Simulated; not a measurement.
**ZrGeS: a fit and a missing row**

ZrGeS, P4/nmm, a = 3.648 Å, c = 8.094 Å. The structure is a COD entry; whether it is the stable form wasn't checked. The program: PBE, PAW, 420 eV, Γ-centred 10×10×6 mesh on 6 atoms, Gaussian smearing 0.10 eV; no spin polarisation. Shape and atoms are relaxed at each volume; pressure is positive in compression.

| V (Å³/atom) | P (GPa) |
| --- | --- |
| 15.800 | 20.09 |
| 16.339 | 13.75 |
| 16.878 | 8.38 |
| 17.416 | 3.84 |
| 17.955 | -0.02 |
| 18.494 | -3.30 |
| 19.032 | ? |
| 19.750 | -9.10 |

Task: Take V0 = 17.955 Å³/atom, count pressures from its P0 = -0.02 GPa, fit the third-order Birch–Murnaghan form to the other rows, and predict the missing pressure.

Result: With the Eulerian strain f = ½[(V0/V)^(2/3) − 1] and y = (P − P0)/[3f(1 + 2f)^(5/2)], the form is the line y = B0 + 1.5 B0 (B0′ − 4) f. Rows (f, y): 0.04449, 121.8; 0.03245, 120.9; 0.02105, 120.0; 0.01026, 119.2; -0.00976, 117.7; -0.03077, 115.3. Means f = 0.01129, y = 119.15; Σ(Δf)² = 0.003858, ΣΔfΔy = 0.3257; the slope is their ratio. y = 118.2 + 84.41 f GPa, so B0 = 118.2 GPa and B0′ = 4 + 2 × (84.41)/(3 × 118.2) = 4.48. At V = 19.032, f = -0.01905, y = 116.59 and P = -6.07 GPa. The run gave -6.08 GPa, so the fit is 0.01 GPa too high, within the rms miss on the fitted rows (0.02 GPa).

Wall-clock times with 6 atoms in the input, where recorded: PBE fixed-volume relaxation (7 runs), 30 to 50 s each on 2 threads of Arm Neoverse V2; PBE cell relaxation, 40 s on 4 threads of Intel Xeon Platinum 8259CL (Skylake/Cascade Lake). This isn't a like-for-like benchmark. The hosts were shared with other jobs. The program was a development build.
